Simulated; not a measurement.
Runs of the program on Sn2Pt. It takes space group Fm-3m (No. 225, cubic). The conventional cell has a = 6.425 Å, b = 6.425 Å, c = 6.425 Å, α = 90.00°, β = 90.00°, γ = 90.00°. Pt (site symmetry m-3m) has 8 Sn at 2.78 Å as nearest neighbours. Sn (site symmetry -43m) has 4 Pt at 2.78 Å as nearest neighbours.

| level | cutoff (eV) | gap on the mesh (eV) | pressure (GPa) |
| --- | --- | --- | --- |
| r2SCAN50 | 500 | none | -1.8 |
| HF | 420 | none | (a) |
| PBEsol0 | 420 | none | -0.9 |
| PBE0 | 420 | none | 2.4 |

Alike in all rows: task single point; potentials or basis built-in PAW; no spin polarisation; cell as given; k mesh 4 × 4 × 4; smearing fermi-dirac 0.05 eV; the mesh is coarse, so values aren't converged.

Question: Estimate the missing entries.

Answer: (a) 7.0.

Caveats: all runs use coarse meshes; the PAW data sets come from PBE, with cores solved anew for the run's functional, which leaves a small shift of forces and pressure; the thresholds are loose for stress.

A k mesh can miss the band edges, and the runs leave out spin-orbit coupling on Pt, Sn.

A gap of «none» marks a metal or a gap under the smearing width.

Time and hardware: 4 timed runs behind this (inputs of 3 atoms) needed 23 to 35 s of wall time each, on 2 threads of Arm Neoverse V1 or Intel Xeon Platinum 8259CL (Skylake/Cascade Lake). Of these: HF single point, 23 s; PBEsol0 single point, 35 s. Each time covers all that its run computed. The hosts were shared with other jobs. The program was a development build.
